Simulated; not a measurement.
**TiC on a mismatched substrate**

The calculation used DFT PBEsol, scalar-relativistic, plane waves, PAW. Run with 420 eV cutoff, 18×18×12 k-mesh, Gaussian smearing of 0.10 eV, no spin polarisation.

Reference structure (relaxed):

```
CELL_PARAMETERS angstrom
2.14669 2.14669 0.00000
-2.14669 2.14669 0.00000
0.00000 0.00000 4.29337
ATOMIC_POSITIONS crystal
Ti 0.00000 0.00000 0.00000
Ti 0.50000 0.50000 0.50000
C 0.50000 0.50000 0.00000
C 0.00000 0.00000 0.50000
```

The a-b plane is strained alike in both directions, as on a substrate, while c and the atoms relax within the symmetry that the strain leaves. Stress is positive in compression; energies are free energies at the smearing used, per atom. In a metal the modulus and the response of c depend on the k mesh and the smearing, and in simple metals such as Al they can be off by tens of per cent.

```tsv
strain (%)	c (Å)	σ in plane (GPa)	ΔE (meV/atom)
-6.0	4.4187	53.34	171.69
-4.0	4.3757	31.46	70.81
-2.0	4.3334	13.95	16.48
+0.0	4.2934	0.00	0.00
+2.0	4.2561	-11.10	14.31
+4.0	4.2236	-19.91	53.72
+6.0	4.1946	-26.78	113.46
```

**Question.** Get the biaxial modulus twice, from the stresses and from the energies of the innermost pair.

**Answer.** From stress: M = −Δσ/Δε = (13.95 − (-11.10)) / 0.040 = 626 GPa. Two in-plane directions each store σε/2, so the energy density is Mε²: M = (mean ΔE)/(V ε²) = 15.40 meV / (9.892 Å³ × 0.020²) × 0.16022 GPa Å³/meV = 623 GPa. The two agree.

**Question.** How well does Mε², with M from the stresses, predict the outermost points?

**Answer.** 139.2 meV predicted against 171.7 computed at -6.0 %; 139.2 meV predicted against 113.5 computed at +6.0 %. Compression costs more than stretching, the usual sign of bonds that stiffen as they shorten.

**Question.** How does c respond, and up to what thickness can a film with 1 % or 2 % misfit stay coherent on a thick substrate?

**Answer.** c answers with ε_c = −0.45 ε. In an isotropic solid that ratio is 2ν/(1 − ν), so ν = r/(2 + r) = 0.18. A film of thickness h stores Mε²h per area, 62.6 mJ/m² per nm at 1 %. The Matthews–Blakeslee balance for pure edge misfit dislocations, h = b/(8πf(1 + ν)) × (ln(h/b) + 1), with b taken as the in-plane vector a = 3.04 Å, solved by iteration, gives 3.5 nm at f = 1 % and 1.2 nm at 2 %. This is an isotropic estimate in which the moduli cancel; the real Burgers vector, glide system, anisotropy and slow kinetics can shift it by a factor of a few, mostly upward.

Wall-clock times with 4 atoms in the input, where recorded: PBEsol single point, 16 s; PBEsol cell relaxation (6 runs), 51 to 97 s each. They ran on one thread of AMD EPYC 7R43 (Zen 3). Launch command: `dft run input.yaml --threads 1 --pin off --max-ram 2560MiB --backend cpu --events-out ev --progress --plain --runs-dir out`. This isn't a like-for-like benchmark. The hosts were shared with other jobs. The program was a development build.
